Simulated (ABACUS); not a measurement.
**LaAs: equation of state with PBE**

Crystal: LaAs.

```
La As
1.0
     0.00000    3.07550    3.07550
     3.07550    0.00000    3.07550
     3.07550    3.07550    0.00000
La As
1 1
Direct
  0.50000 0.50000 0.50000
  0.00000 0.00000 0.00000
```

```
Program             : ABACUS 3.10.1
Task                : equation of state
Functional          : PBE
Potentials or basis : PseudoDojo NC SR 0.4.1 PBE standard
Cutoff              : 1510 eV
Density cutoff      : 6041 eV
Basis               : plane waves
k mesh              : 8 × 8 × 8
Occupations         : fermi-dirac, width 0.05 eV
Spin                : no spin polarisation
```

```
Equilibrium volume                      : 29.69 Å³/atom
Bulk modulus                            : 65 GPa
Pressure derivative of the bulk modulus : 4.0
```

Energy against volume, from the lowest point:
```csv
volume (Å³/atom),energy (meV/atom)
27.345,43.23
27.927,23.62
28.508,10.26
29.090,2.56
29.672,0.00
30.254,2.10
30.836,8.41
```

All runs of the series together: 2.5 min on 4 threads of Intel(R) Xeon(R) 6975P-C (Granite Rapids) (shared host).

Spin-orbit coupling is left out, which matters for the levels of La. Zero-point motion and thermal expansion aren't in these numbers.
